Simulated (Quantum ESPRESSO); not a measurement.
**Cu3Pt under changes of volume**

One of the cells (12.766 Å³/atom); the others are scaled copies at fixed shape and fractional positions:

```
CELL_PARAMETERS angstrom
3.71000 0.00000 0.00000
0.00000 3.71000 0.00000
0.00000 0.00000 3.71000
ATOMIC_POSITIONS crystal
Pt 0.00000 0.00000 0.00000
Cu 0.50000 0.50000 0.00000
Cu 0.50000 0.00000 0.50000
Cu 0.00000 0.50000 0.50000
```

- Program: Quantum ESPRESSO 7.5
- Functional: LDA
- Potentials or basis: GBRV 1.5 LDA
- Cutoff: 762 eV
- Density cutoff: 6095 eV
- k mesh: 7 × 7 × 7
- Occupations: fermi-dirac, width 0.05 eV
- Spin: no spin polarisation

```csv
volume (Å³/atom),energy over the lowest point (meV/atom),pressure (GPa)
12.000,0.00,-0.6
12.256,?,?
12.511,13.87,-8.8
12.766,29.76,-12.1
13.022,50.63,-14.9
13.277,75.88,-17.6
13.532,105.04,-19.8
```

What does the run at 12.256 Å³/atom give?

Energy over the lowest point 3.67 meV/atom; pressure -5.0 GPa.

Worked out: A Birch-Murnaghan fit of order 3 (a polynomial in V^(-2/3)) to the other rows has its minimum at 11.99 Å³/atom, just outside them, with B0 = V·E''(V) = 216 GPa and B' = 4.9. It gives 3.74 meV/atom at 12.256 Å³/atom, against the run's 3.67, and -dE/dV = -4.4 GPa, against -5.0.

Energies are extrapolated to zero smearing.

Run times: 7 timed runs behind this (LDA single point; inputs of 4 atoms) needed 35 to 52 s of wall time each (median 38 s), on 2 MPI ranks of Arm Neoverse V1. Launch command: `OMP_NUM_THREADS=1 mpirun -n 2 pw.x -nk 2 -in pw.in > pw.out`. The hosts were shared with other jobs.
